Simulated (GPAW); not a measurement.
MoP:

```
Mo P
1.0
     3.22300    0.00000    0.00000
    -1.61150    2.79120    0.00000
     0.00000    0.00000    3.19100
Mo P
1 1
Direct
  0.00000 0.00000 0.00000
  0.33333 0.66667 0.50000
```

```yaml
Program: GPAW 26.7.0
Task: relaxation of cell and atoms
Functional: PBEsol
Dispersion: D4
Potentials_or_basis: PAW data sets generated in the run's folder for this functional
Cutoff: 600 eV
Basis: pw
k_mesh: 7 × 7 × 6
Occupations: fermi-dirac, width 0.05 eV
Spin: no spin polarisation
```

At the start: pressure -6.9 GPa; volume 14.35 Å³/atom.

Q: How do energy, volume and symmetry change on relaxing?

A: Over 9 steps the energy falls by 9.1 meV/atom and the volume is 13.95 Å³/atom (-2.8 %); space group P-6m2 (No. 187, to 0.05 Å).

The path:
```tsv
step	energy change (eV)	largest force (eV/Å)	pressure (GPa)	volume (Å³)
1	0.0000	0.0000	-6.89	28.71
2	-0.0098	0.0000	-4.78	28.44
3	-0.0178	0.0000	-1.01	28.00
4	-0.0141	0.0000	3.37	27.53
5	-0.0147	0.0000	3.08	27.56
6	-0.0158	0.0000	2.52	27.62
7	-0.0170	0.0000	1.75	27.70
8	-0.0178	0.0000	0.84	27.79
9	-0.0181	0.0000	-0.13	27.90
```

Final structure:
```yaml
crystal:
  lattice:
    - [3.19402, 0.00000, 0.00000]
    - [-1.59701, 2.76610, 0.00000]
    - [0.00000, 0.00000, 3.15757]
  atoms:
    - { symbol: Mo, position: [0.00000, 0.00000, 0.00000] }
    - { symbol: P, position: [0.33333, 0.66667, 0.50000] }
```

Caveat: the real-space grid changes only in steps as the cell moves; pairwise dispersion overbinds metals, which lowers pressure and volume.

Timing: the PBEsol+D4 cell relaxation behind this (2 atoms in its input) took 1.7 min on one thread of Arm Neoverse V1. The host was shared with other jobs.
